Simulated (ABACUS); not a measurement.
# NbTe2 (P-3m1) in ABACUS: a series of runs

One crystal, NbTe2, is run at these levels: PBE; tasks: equation of state.

Program: ABACUS 3.10.1. These are calculated values, not measurements. Logs are shortened: lines on timing, memory, paths and dates and some standing lists are left out, and cuts for length are marked.

## (1) Starting point

The structure is trigonal, space group P-3m1 (No. 164). Conventional cell: a = 3.720 Å, b = 3.720 Å, c = 7.148 Å, α = 90.00°, β = 90.00°, γ = 120.00°. Te (site symmetry 3m) has 3 Nb at 2.81 Å as nearest neighbours. Nb (site symmetry -3m) has 6 Te at 2.81 Å as nearest neighbours.

Measurements of this composition are mostly on another form, of space group No. 12.

## (2) Equation of state, PBE, 26.85 Å³/atom (volume scaled by 0.94)

INPUT

```
INPUT_PARAMETERS
suffix              NbTe2
calculation         scf
basis_type          lcao
pseudo_dir          ./
orbital_dir         ./
symmetry            1
dft_functional      pbe
ecutwfc             100
pseudo_rcut         10
nspin               1
nbands              28
ks_solver           genelpa
smearing_method     fd
smearing_sigma      0.00367493
scf_thr             1e-07
scf_nmax            100
mixing_type         broyden
mixing_beta         0.7
cal_force           1
cal_stress          1
out_mul             1
```

STRU

```
ATOMIC_SPECIES
Te 127.6000 Te.upf
Nb 92.9064 Nb.upf

NUMERICAL_ORBITAL
Te_confined-atom_8au_1s1p1d.orb
Nb_confined-atom_7au_2s1p1d.orb

LATTICE_CONSTANT
1.8897261246

LATTICE_VECTORS
3.6445149301 0.0000000000 0.0000000000
-1.8222574650 3.1562425139 0.0000000000
0.0000000000 0.0000000000 7.0023425338

ATOMIC_POSITIONS
Direct

Te
0.0
2
0.3333333333 0.6666666667 0.2543677700 1 1 1
0.6666666667 0.3333333333 0.7456322300 1 1 1

Nb
0.0
1
0.0000000000 0.0000000000 0.0000000000 1 1 1
```

KPT

```
K_POINTS
0
Gamma
8 8 4 0 0 0
```

Potentials or basis: PseudoDojo NC SR 0.4.1 PBE standard, SZ LCAO (the cutoffs set its grid).

The run is started by

```bash
$ OMP_NUM_THREADS=1 mpirun -np 4 abacus > log
```

running log:

```text
ABACUS v3.10.1

               Atomic-orbital Based Ab-initio Computation at UStc

 ------------------------------------------------------------------------------------

 READING GENERAL INFORMATION
                           global_out_dir = OUT.NbTe2/
                           global_in_card = INPUT
                               pseudo_dir = ./
                              orbital_dir = ./
                                    DSIZE = 4
                                    GSIZE = 1

 READING UNITCELL INFORMATION
                                    ntype = 2
                  lattice constant (Bohr) = 1.88973
              lattice constant (Angstrom) = 1

 READING ATOM TYPE 1
                               atom label = Te
                      L=0, number of zeta = 1
                      L=1, number of zeta = 1
                      L=2, number of zeta = 1
             number of atom for this type = 2

 READING ATOM TYPE 2
                               atom label = Nb
                      L=0, number of zeta = 2
                      L=1, number of zeta = 1
                      L=2, number of zeta = 1
             number of atom for this type = 1

                        TOTAL ATOM NUMBER = 3
DIRECT COORDINATES
    atom                   x                   y                   z     mag                  vx                  vy                  vz
taud_Te1            0.3333333333        0.6666666667        0.2543677700  0.0000        0.0000000000        0.0000000000        0.0000000000
taud_Te2            0.6666666667        0.3333333333        0.7456322300  0.0000        0.0000000000        0.0000000000        0.0000000000
taud_Nb1            0.0000000000        0.0000000000        0.0000000000  0.0000        0.0000000000        0.0000000000        0.0000000000

                          Volume (Bohr^3) = 543.563
                             Volume (A^3) = 80.5477

 Lattice vectors: (Cartesian coordinate: in unit of a_0)
             +3.64451                  +0                  +0
             -1.82226            +3.15624                  +0
                   +0                  +0            +7.00234
 Reciprocal vectors: (Cartesian coordinate: in unit of 2 pi/a_0)
            +0.274385           +0.158416                  -0
                   -0           +0.316832                  -0
                   +0                  -0           +0.142809
 The esolver type has been set to : ksdft_lcao

                PAO radial cut off (Bohr) = 10

 Read in pseudopotential file is Te.upf
                     pseudopotential type = NC
          exchange-correlation functional = PBE
                 nonlocal core correction = 1
                        valence electrons = 16
                                     lmax = 2
                           number of zeta = 3
                     number of projectors = 6
                           L of projector = 0
[... 5 lines left out ...]
                PAO radial cut off (Bohr) = 10

 Read in pseudopotential file is Nb.upf
                     pseudopotential type = NC
          exchange-correlation functional = PBE
                 nonlocal core correction = 1
                        valence electrons = 13
                                     lmax = 2
                           number of zeta = 4
                     number of projectors = 6
                           L of projector = 0
                           L of projector = 0
                           L of projector = 1
                           L of projector = 1
                           L of projector = 2
                           L of projector = 2
     initial pseudo atomic orbital number = 28

 SETUP THE ELECTRONS NUMBER
            electron number of element Te = 16
      total electron number of element Te = 32
            electron number of element Nb = 13
      total electron number of element Nb = 13
            AUTOSET number of electrons:  = 45
                           occupied bands = 23
                                   NLOCAL = 28
[... 45 lines left out ...]

 SET NONLOCAL PSEUDOPOTENTIAL PROJECTORS
 SET NONLOCAL PSEUDOPOTENTIAL PROJECTORS
 max number of nonlocal projetors among all species is 6

 -------------------------------------------
 SELF-CONSISTENT
 -------------------------------------------

 SETUP SEARCHING RADIUS FOR PROGRAM TO SEARCH ADJACENT ATOMS
                  longest orb rcut (Bohr) = 8
   longest nonlocal projector rcut (Bohr) = 2.3
                     search radius (Bohr) = 20.6
              searching radius is (Bohr)) = 20.6
         searching radius unit is (Bohr)) = 1.89
                         PeriodicBoundary = 1
                        Radius(unit:lat0) = 10.9
                                   glayer = [ 5, 5, 3 ]
                             glayer_minus = [ 4, 4, 2 ]

Find the coordinate range of the input atom(unit:lat0).
                                  min_tau = [ -21.9, -12.6, -14 ]
                                  max_tau = [ 23.7, 14.7, 19.2 ]
                                BoxNumber = [ 9, 9, 5 ]

 SETUP EXTENDED REAL SPACE GRID FOR GRID INTEGRATION
                          real space grid = [ 45, 45, 90 ]
                 big cell numbers in grid = [ 9, 9, 30 ]
             meshcell numbers in big cell = [ 5, 5, 3 ]
                        extended fft grid = [ 13, 13, 19 ]
                dimension of extened grid = [ 36, 36, 69 ]
                            UnitCellTotal = 75
              Atom number in sub-FFT-grid = 3
    Local orbitals number in sub-FFT-grid = 28
                                ParaV.nnr = 6654
                                 init_chg = atomic

 LCAO ALGORITHM --------------- ION=   1  ELEC=   1--------------------------------

 Density error is 0.037755037217
----------------------------------------------------------
     Energy           Rydberg                 eV
----------------------------------------------------------
 E_KohnSham     -543.8059955676      -7398.8601462827
 E_Harris       -545.9643180878      -7428.2256306784
 E_Fermi        0.9278430581         12.6239524393
----------------------------------------------------------
[... 91 lines left out ...]
 Density error is 2.30187724294e-08
----------------------------------------------------------
     Energy           Rydberg                 eV
----------------------------------------------------------
 E_KohnSham     -543.9046958508      -7400.2030325276
 E_KS(sigma->0) -543.9041216731      -7400.1952204398
 E_Harris       -543.9046935072      -7400.2030006409
 E_band         -41.6647604638       -566.8781481130
 E_one_elec     -232.4495812994      -3162.6388033856
 E_Hartree      135.6283025392       1845.3177246014
 E_xc           -125.0266517573      -1701.0748657612
 E_Ewald        -322.0556169780      -4381.7914638068
 E_entropy(-TS) -0.0011483553        -0.0156241755
 E_descf        0.0000000000         0.0000000000
 E_exx          0.0000000000         0.0000000000
 E_Fermi        0.8961372066         12.1925721995
----------------------------------------------------------

 charge density convergence is achieved
 final etot is -7400.2030325 eV
 EFERMI = 12.1925722 eV

 STATE ENERGY(eV) AND OCCUPATIONS    NSPIN == 1
 1/35 kpoint (Cartesian) = 0.0000 0.0000 0.0000 (2299 pws)
       1       -42.8791     0.00781250
       2       -24.5154     0.00781250
       3       -24.5154     0.00781250
       4       -24.5119     0.00781250
       5       -24.5119     0.00781250
       6       -24.4716     0.00781250
[... 170 lines left out ...]
      27        16.1290    3.01626e-36
      28        20.9121    8.59261e-78

[... levels at 29 further k points ...]

 correction force for each atom along direction 1 is -1.16052e-14
 correction force for each atom along direction 2 is 6.97757e-15
 correction force for each atom along direction 3 is 2.80280e-14
------------------------------------------------------------------------------------------
 TOTAL-FORCE (eV/Angstrom)
------------------------------------------------------------------------------------------
                       Te1         0.0000000000         0.0000000000         1.7401051580
                       Te2         0.0000000000         0.0000000000        -1.7401051580
                       Nb1         0.0000000000         0.0000000000         0.0000000000
------------------------------------------------------------------------------------------

----------------------------------------------------------------
 TOTAL-STRESS (KBAR)
----------------------------------------------------------------
       107.1971668078        -0.0000000017        -0.0000000000
        -0.0000000017       107.1971668104         0.0000000000
        -0.0000000000        -0.0000000000       110.7401247162
----------------------------------------------------------------
 TOTAL-PRESSURE: 108.378153 KBAR

 --------------------------------------------
 !FINAL_ETOT_IS -7400.2030325275572977 eV
 --------------------------------------------
```

Wall time 3 s (4 MPI ranks of INTEL XEON PLATINUM 8581C at 2.30GHz (Emerald Rapids), shared host); peak memory 0.4 GiB.

These settings aren't checked as converged: the numbers below hold their error.

Results:

```
Free energy            : -7400.2030 eV
Pressure               : 10.8 GPa
Largest force          : 1.740 eV/Å
Band gap on the k mesh : none (metal or under the smearing width)
Mulliken charges       : Te -0.04; Nb +0.09 e
```

Caveat: the atomic orbitals were generated for these runs and aren't a published set; Mulliken charges move with the basis; this functional lacks dispersion, which binds the layers, so the pressure and a relaxed spacing across them are unreliable; the basis of atomic orbitals isn't converged, which shifts pressures, moduli and gaps; forces of over 1 eV/Å show positions far from the minimum, so gaps and moduli don't describe the material at rest.

## (3) Equation of state, PBE, 27.42 Å³/atom (volume scaled by 0.96)

INPUT is that of step 2.

STRU: that of step 2 with these lines changed.

```diff
@@ -12,5 +12,5 @@
 LATTICE_VECTORS
-3.6445149301 0.0000000000 0.0000000000
--1.8222574650 3.1562425139 0.0000000000
-0.0000000000 0.0000000000 7.0023425338
+3.6701813738 0.0000000000 0.0000000000
+-1.8350906868 3.1784703062 0.0000000000
+0.0000000000 0.0000000000 7.0516564300
```

KPT is that of step 2.

Potentials or basis: PseudoDojo NC SR 0.4.1 PBE standard, SZ LCAO (the cutoffs set its grid).

The run is started by

```bash
$ OMP_NUM_THREADS=1 mpirun -np 4 abacus > log
```

It took 2.8 s on 4 MPI ranks of INTEL XEON PLATINUM 8581C at 2.30GHz (Emerald Rapids), shared host; peak memory 0.4 GiB.

These settings aren't checked as converged: the numbers below hold their error.

What came out:

```
Free energy            : -7400.3056 eV
Pressure               : 8.4 GPa
Largest force          : 1.404 eV/Å
Band gap on the k mesh : none (metal or under the smearing width)
Mulliken charges       : Te -0.05; Nb +0.11 e
```

Caveat: the atomic orbitals were generated for these runs and aren't a published set; Mulliken charges move with the basis; this functional lacks dispersion, which binds the layers, so the pressure and a relaxed spacing across them are unreliable; the basis of atomic orbitals isn't converged, which shifts pressures, moduli and gaps; forces of over 1 eV/Å show positions far from the minimum, so gaps and moduli don't describe the material at rest.

## (4) Equation of state, PBE, 27.99 Å³/atom (volume scaled by 0.98)

INPUT is that of step 3.

STRU: that of step 3 with these lines changed.

```diff
@@ -12,5 +12,5 @@
 LATTICE_VECTORS
-3.6701813738 0.0000000000 0.0000000000
--1.8350906868 3.1784703062 0.0000000000
-0.0000000000 0.0000000000 7.0516564300
+3.6954937694 0.0000000000 0.0000000000
+-1.8477468846 3.2003914837 0.0000000000
+0.0000000000 0.0000000000 7.1002900801
```

KPT is that of step 3.

The run is started by

```bash
$ OMP_NUM_THREADS=1 mpirun -np 4 abacus > log
```

Wall time 2.8 s (4 MPI ranks of INTEL XEON PLATINUM 8581C at 2.30GHz (Emerald Rapids), shared host); peak memory 0.4 GiB.

The run converged, but some of its settings lie outside the range that counts as converged, so its numbers aren't taken as properties of the crystal.

What came out:

- Free energy: -7400.3827 eV
- Pressure: 6.1 GPa
- Largest force: 1.092 eV/Å
- Band gap on the k mesh: none (metal or under the smearing width)
- Mulliken charges: Te -0.06; Nb +0.12 e

Caveat: the atomic orbitals were generated for these runs and aren't a published set; Mulliken charges move with the basis; this functional lacks dispersion, which binds the layers, so the pressure and a relaxed spacing across them are unreliable; the basis of atomic orbitals isn't converged, which shifts pressures, moduli and gaps; forces of over 1 eV/Å show positions far from the minimum, so gaps and moduli don't describe the material at rest.

## (5) Equation of state, PBE, 28.56 Å³/atom

INPUT is that of step 4.

STRU: that of step 4 with these lines changed.

```diff
@@ -12,5 +12,5 @@
 LATTICE_VECTORS
-3.6954937694 0.0000000000 0.0000000000
--1.8477468846 3.2003914837 0.0000000000
-0.0000000000 0.0000000000 7.1002900801
+3.7204640793 0.0000000000 0.0000000000
+-1.8602320396 3.2220164065 0.0000000000
+0.0000000000 0.0000000000 7.1482664684
```

KPT is that of step 4.

The run is started by

```bash
$ OMP_NUM_THREADS=1 mpirun -np 4 abacus > log
```

Wall time 2.7 s (4 MPI ranks of INTEL XEON PLATINUM 8581C at 2.30GHz (Emerald Rapids), shared host); peak memory 0.4 GiB.

These settings aren't checked as converged: the numbers below hold their error.

What came out:

| Item | Value |
| --- | --- |
| Free energy | -7400.4374 eV |
| Pressure | 4.1 GPa |
| Largest force | 0.802 eV/Å |
| Band gap on the k mesh | none (metal or under the smearing width) |
| Mulliken charges | Te -0.07; Nb +0.14 e |

Caveat: the atomic orbitals were generated for these runs and aren't a published set; Mulliken charges move with the basis; this functional lacks dispersion, which binds the layers, so the pressure and a relaxed spacing across them are unreliable; the basis of atomic orbitals isn't converged, which shifts pressures, moduli and gaps.

## (6) Equation of state, PBE, 29.13 Å³/atom (volume scaled by 1.02)

INPUT is that of step 5.

STRU: that of step 5 with these lines changed.

```diff
@@ -12,5 +12,5 @@
 LATTICE_VECTORS
-3.7204640793 0.0000000000 0.0000000000
--1.8602320396 3.2220164065 0.0000000000
-0.0000000000 0.0000000000 7.1482664684
+3.7451036323 0.0000000000 0.0000000000
+-1.8725518161 3.2433548854 0.0000000000
+0.0000000000 0.0000000000 7.1956073611
```

KPT is that of step 5.

Potentials or basis: PseudoDojo NC SR 0.4.1 PBE standard, SZ LCAO (the cutoffs set its grid).

The run is started by

```bash
$ OMP_NUM_THREADS=1 mpirun -np 4 abacus > log
```

It took 2.7 s on 4 MPI ranks of INTEL XEON PLATINUM 8581C at 2.30GHz (Emerald Rapids), shared host; peak memory 0.4 GiB.

The run converged, but some of its settings lie outside the range that counts as converged, so its numbers aren't taken as properties of the crystal.

What came out:

```yaml
Free_energy: -7400.4719 eV
Pressure: 2.3 GPa
Largest_force: 0.532 eV/Å
Band_gap_on_the_k_mesh: none (metal or under the smearing width)
Mulliken_charges: Te -0.08; Nb +0.15 e
```

Caveat: the atomic orbitals were generated for these runs and aren't a published set; Mulliken charges move with the basis; this functional lacks dispersion, which binds the layers, so the pressure and a relaxed spacing across them are unreliable; the basis of atomic orbitals isn't converged, which shifts pressures, moduli and gaps.

## (7) Equation of state, PBE, 29.71 Å³/atom (volume scaled by 1.04)

INPUT is that of step 6.

STRU: that of step 6 with these lines changed.

```diff
@@ -12,5 +12,5 @@
 LATTICE_VECTORS
-3.7451036323 0.0000000000 0.0000000000
--1.8725518161 3.2433548854 0.0000000000
-0.0000000000 0.0000000000 7.1956073611
+3.7694231685 0.0000000000 0.0000000000
+-1.8847115842 3.2644162215 0.0000000000
+0.0000000000 0.0000000000 7.2423333935
```

KPT is that of step 6.

The run is started by

```bash
$ OMP_NUM_THREADS=1 mpirun -np 4 abacus > log
```

Wall time 2.7 s (4 MPI ranks of INTEL XEON PLATINUM 8581C at 2.30GHz (Emerald Rapids), shared host); peak memory 0.4 GiB.

The run converged, but some of its settings lie outside the range that counts as converged, so its numbers aren't taken as properties of the crystal.

Results:

```
Free energy            : -7400.4880 eV
Pressure               : 0.7 GPa
Largest force          : 0.281 eV/Å
Band gap on the k mesh : none (metal or under the smearing width)
Mulliken charges       : Te -0.08; Nb +0.17 e
```

Caveat: the atomic orbitals were generated for these runs and aren't a published set; Mulliken charges move with the basis; this functional lacks dispersion, which binds the layers, so the pressure and a relaxed spacing across them are unreliable; the basis of atomic orbitals isn't converged, which shifts pressures, moduli and gaps.

## (8) Equation of state, PBE, 30.28 Å³/atom (volume scaled by 1.06)

INPUT is that of step 7.

STRU: that of step 7 with these lines changed.

```diff
@@ -12,5 +12,5 @@
 LATTICE_VECTORS
-3.7694231685 0.0000000000 0.0000000000
--1.8847115842 3.2644162215 0.0000000000
-0.0000000000 0.0000000000 7.2423333935
+3.7934328806 0.0000000000 0.0000000000
+-1.8967164403 3.2852092421 0.0000000000
+0.0000000000 0.0000000000 7.2884641493
```

KPT is that of step 7.

The run is started by

```bash
$ OMP_NUM_THREADS=1 mpirun -np 4 abacus > log
```

It took 2.8 s on 4 MPI ranks of INTEL XEON PLATINUM 8581C at 2.30GHz (Emerald Rapids), shared host; peak memory 0.4 GiB.

The run converged, but some of its settings lie outside the range that counts as converged, so its numbers aren't taken as properties of the crystal.

What came out:

```yaml
Free_energy: -7400.4876 eV
Pressure: -0.7 GPa
Largest_force: 0.047 eV/Å
Band_gap_on_the_k_mesh: none (metal or under the smearing width)
Mulliken_charges: Te -0.09; Nb +0.18 e
```

Caveat: the atomic orbitals were generated for these runs and aren't a published set; Mulliken charges move with the basis; this functional lacks dispersion, which binds the layers, so the pressure and a relaxed spacing across them are unreliable; the basis of atomic orbitals isn't converged, which shifts pressures, moduli and gaps.

## (9) Equation of state, PBE

Potentials or basis: PseudoDojo NC SR 0.4.1 PBE standard, SZ LCAO (the cutoffs set its grid).

This step only gathers the single runs of the series.

These settings aren't checked as converged: the numbers below hold their error.

Results:

```
Equilibrium volume                        : 29.98 Å³/atom
Bulk modulus at fixed shape and positions : 77 GPa
Pressure derivative of the bulk modulus   : 4.5
```

Caveat: the atomic orbitals were generated for these runs and aren't a published set; the cell was scaled at fixed shape and fractional positions, which overstates the stiffness of a crystal with free parameters, most of all of layers and chains; this functional lacks dispersion, which binds the layers, so the pressure and a relaxed spacing across them are unreliable; the basis of atomic orbitals isn't converged, which shifts pressures, moduli and gaps.
